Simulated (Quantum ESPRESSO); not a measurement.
# HfS2 in Quantum ESPRESSO: the effect of functional

Crystal: HfS2.

```
Hf S
1.0
     3.63966    0.00000    0.00000
    -1.81983    3.15204    0.00000
     0.00000    0.00000    6.05556
Hf S
1 2
Cartesian
  0.0000 0.0000 0.0000
  0.0000 2.1014 1.4294
  1.8198 1.0507 4.6262
```

The cell is a database's computed one.

Alike in all runs:

```yaml
Program: Quantum ESPRESSO 7.5
Task: dielectric tensor
Cutoff: 789 eV
Density_cutoff: 3157 eV
k_mesh: 8 × 8 × 4, shifted
Occupations: fermi-dirac, width 0.05 eV
Spin: no spin polarisation
```

| functional | potentials or basis | pressure (GPa) | largest force (eV/Å) | dielectric constant (mean) |
| --- | --- | --- | --- | --- |
| LDA | PseudoDojo 0.4.1 SR LDA standard | -4.6 | 0.30 | 9.02 |
| PBE | PseudoDojo 0.4.1 SR PBE standard | ? | ? | ? |
| PBEsol | PseudoDojo 0.4.1 SR PBEsol standard | -1.6 | 0.04 | 8.66 |
| WC | PseudoDojo 0.4.1 SR PBE standard | -1.0 | 0.04 | 8.70 |
| BLYP | PseudoDojo 0.4.1 SR PBE standard | 5.5 | 0.43 | 8.22 |

**Question.** What does the run with functional PBE give?

**Answer.** Pressure 1.7 GPa; largest force 0.20 eV/Å; dielectric constant 8.25 mean.

Caveats: this functional lacks dispersion, which binds the layers, so the pressure and a relaxed spacing across them are unreliable (some runs); the cell is more than 3 GPa from zero pressure, which shifts response properties (some runs); the potentials were made for another functional, which shifts forces and pressure (some runs).

Time and hardware: 5 timed runs behind this (inputs of 3 atoms) took 14 to 18 min of wall time each (median 16 min), on one thread of Intel Xeon at 2.5 GHz (Skylake/Cascade Lake). The hosts were shared with other jobs, which can slow a run.
